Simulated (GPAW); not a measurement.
Crystal: LiBr.

```
Br Li
1.0
     0.00000    2.75065    2.75065
     2.75065    0.00000    2.75065
     2.75065    2.75065    0.00000
Br Li
1 1
Direct
  0.50000 0.50000 0.50000
  0.00000 0.00000 0.00000
```

```yaml
Program: GPAW 26.7.0
Task: single point
Functional: PBE
Potentials_or_basis: GPAW PAW data sets (gpaw-data 1.2.1)
Cutoff: 800 eV
Basis: pw
k_mesh: 8 × 8 × 8
Occupations: fermi-dirac, width 0.05 eV
Spin: no spin polarisation
```

On this cell: pressure 0.2 GPa; largest force zero by symmetry; band gap on the k mesh 4.94 eV, direct.

The same run follows on a disturbed copy (atoms moved at random, drawn with an rms of 0.05 Å):

```xyz
2
Lattice="0.0000 2.7506 2.7506 2.7506 0.0000 2.7506 2.7506 2.7506 0.0000" Properties=species:S:1:pos:R:3 pbc="T T T"
Br    2.8055    2.7223    2.7286
Li   -0.0218    0.0482    0.0323
```

Task: What does the disturbed cell give?

Result: The energy moves by +1.9 meV/atom; pressure 0.3 GPa; largest force 0.062 eV/Å; band gap on the k mesh 4.93 eV, direct.

Forces on the atoms (eV/Å):
```
Br  -0.040  0.040  0.027
Li   0.040 -0.040 -0.027
```

Stress tensor (GPa, compression positive):
```
0.34 0.01 0.00
0.01 0.34 0.00
0.00 0.00 0.25
```

Run times: of two timed runs behind this (PBE single point; inputs of 2 atoms), the shorter needed 11 s of wall time and the longer 1.7 min, on one thread of AMD EPYC 7R43 (Zen 3) or Arm Neoverse V2. The hosts were shared, so the times are rough.
